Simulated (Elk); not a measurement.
Write the native input for Elk 11.2.3 (patched build) that does the following.

- Task: single point
- Functional: PBE
- Potentials or basis: APW+lo
- rgkmax: 8
- k mesh: 7 × 7 × 1
- Occupations: fermi-dirac, width 0.05 eV
- Spin: no spin polarisation
- tasks: [0, 33, 43, 53]
- Muffin-tin radii: Bi 2.8 bohr
- gmaxvr: 14
- lmaxapw: 9
- lmaxo: 8
- nrmtscf: 1.5
- nempty: 8
- epspot: 1e-06
- epsengy: 1e-05
- maxscl: 120
- tforce: yes
- tshift: no

Bi, a slab with vacuum:

```
Bi
1.0
     4.53900    0.00000    0.00000
    -2.26950    3.93089    0.00000
     0.00000    0.00000   26.82900
Bi
3
Cartesian
  0.0000 2.6206 7.5000
  2.2695 1.3103 13.4145
  0.0000 2.6206 19.3290
```

The cell isn't the ideal one: the (0 0 1) slab of Bi, cut from the database cell, not relaxed.

The input as run:

elk.in

```
tasks
  0
  33
  43
  53

xctype
  20

rgkmax
  8.0

gmaxvr
  14.0

lmaxapw
  9

lmaxo
  8

nrmtscf
  1.5

nempty
  8

epspot
  1e-06

epsengy
  1e-05

maxscl
  120

stype
  3

swidth
  0.001837466

tforce
  .true.

plot3d
  0 0 0
  1 0 0
  0 1 0
  0 0 1
  17 17 96

tshift
  .false.

sppath
  './'

avec
  8.57746744610 0.00000000000 0.00000000000
  -4.28873372288 7.42830470847 0.00000000000
  0.00000000000 0.00000000000 50.69946219758

atoms
  1
  'Bi.in'
  3
  0.3333333333 0.6666666666 0.2795482500   0.000 0.000 0.000
  0.6666666667 0.3333333334 0.5000000000   0.000 0.000 0.000
  0.3333333333 0.6666666666 0.7204517500   0.000 0.000 0.000

ngridk
  7 7 1
```

Bi.in

```
 'Bi'                                       : spsymb
 'bismuth'                                  : spname
  -83.0000                                  : spzn
   380947.9285                              : spmass
  0.219529E-06    2.8000    49.7254    700    : rminsp, rmt, rmaxsp, nrmt
  24                                        : nstsp
   1   0   1   2.00000  T                   : nsp, lsp, ksp, occsp, spcore
   2   0   1   2.00000  T
   2   1   1   2.00000  T
   2   1   2   4.00000  T
   3   0   1   2.00000  T
   3   1   1   2.00000  T
   3   1   2   4.00000  T
   3   2   2   4.00000  T
   3   2   3   6.00000  T
   4   0   1   2.00000  T
   4   1   1   2.00000  T
   4   1   2   4.00000  T
   4   2   2   4.00000  T
   4   2   3   6.00000  T
   4   3   3   6.00000  T
   4   3   4   8.00000  T
   5   0   1   2.00000  T
   5   1   1   2.00000  T
   5   1   2   4.00000  T
   5   2   2   4.00000  F
   5   2   3   6.00000  F
   6   0   1   2.00000  F
   6   1   1   1.00000  F
   6   1   2   2.00000  F
   1                                        : apword
    0.1500   0  F                           : apwe0, apwdm, apwve
   0                                        : nlx
   5                                        : nlorb
   0   2                                    : lorbl, lorbord
    0.1500   0  F                           : lorbe0, lorbdm, lorbve
    0.1500   1  F
   1   2                                    : lorbl, lorbord
    0.1500   0  F                           : lorbe0, lorbdm, lorbve
    0.1500   1  F
   2   2                                    : lorbl, lorbord
    0.1500   0  F                           : lorbe0, lorbdm, lorbve
    0.1500   1  F
   2   2                                    : lorbl, lorbord
    0.1500   0  F                           : lorbe0, lorbdm, lorbve
   -0.9498   0  T
   0   2                                    : lorbl, lorbord
    0.1500   0  F                           : lorbe0, lorbdm, lorbve
   -0.5393   0  T
```

Potentials or basis: APW+lo.

The run is started by

```console
$ OMP_NUM_THREADS=8 elk
```

Results of the run:

| Quantity | Value |
| --- | --- |
| Largest force | 0.031 eV/Å |
| Band gap on the k mesh | none (metal or under the smearing width) |
| Work function | 4.82 eV |
| Density of states at the Fermi level | 9.30 states/eV per cell |

Caveat: levels beside a vacuum are less certain in this program; with lmaxo under 10 this program's forces and energies of distorted or low-symmetry cells aren't converged; spin-orbit coupling is left out, which moves the levels of the heavy elements; forces at this basis size can be off by some per cent; some core charge leaks from the spheres.

Wall time 93 s on 8 threads of Intel(R) Xeon(R) Platinum 8375C CPU @ 2.90GHz (Ice Lake), on a shared host, peak memory 1.2 GiB.
